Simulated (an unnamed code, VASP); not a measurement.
# HgS in VASP and in the unnamed code

```
Hg S
1.0
     0.00000    2.74467    2.74467
     2.74467    0.00000    2.74467
     2.74467    2.74467    0.00000
Hg S
1 1
Direct
  0.00000 0.00000 0.00000
  0.50000 0.50000 0.50000
```

Measurements of this composition are mostly on another form, of space group No. 152.

Alike in both runs: functional PBE; dispersion D3(BJ); k mesh 14 × 14 × 14; occupations gaussian, width 0.1 eV; no spin polarisation.

The unnamed code relaxed the structure, and its values are those at the end. VASP's run is a single point on that final structure, the one shown.

```csv
,VASP,unnamed code
version,VASP 6.6.1,unnamed code
potentials or method,"VASP PAW PBE potentials, release 64 (Hg, S)","scalar-relativistic, plane waves, PAW"
plane-wave cutoff (eV),520,420
valence electrons in the cell,18,26
```

```tsv
	VASP	unnamed code	unnamed code less VASP
gap on the k mesh at the Fermi level (eV)	none	none	-
pressure (GPa)	0.4	0.0	-0.41
```

A gap of «none» marks a metal or a gap that the smearing closes. The two sets of potentials don't hold the same shells in valence.

Caveats: pairwise dispersion overbinds metals, which lowers pressure and volume. Spin-orbit coupling is left out, which matters for the levels of Hg.

Run times:

|  | VASP | unnamed code |
| --- | --- | --- |
| wall time | not given | 23 s |
| run on | 1 core | 1 thread |
| processor | Intel Xeon Platinum 8559C (Emerald Rapids) | Arm Neoverse V1 |
| launch command | `mpirun -np 1 vasp_std > vasp.out` | `dft run input.yaml --threads 1 --pin off --max-ram 2560MiB --backend cpu --events-out ev --progress --plain --runs-dir out` |

Each run was timed once on a host shared with other jobs, which can slow it. The unnamed code's time covers its whole relaxation, of 5 steps. The unnamed code was a development build. These times show the scale of the cost.
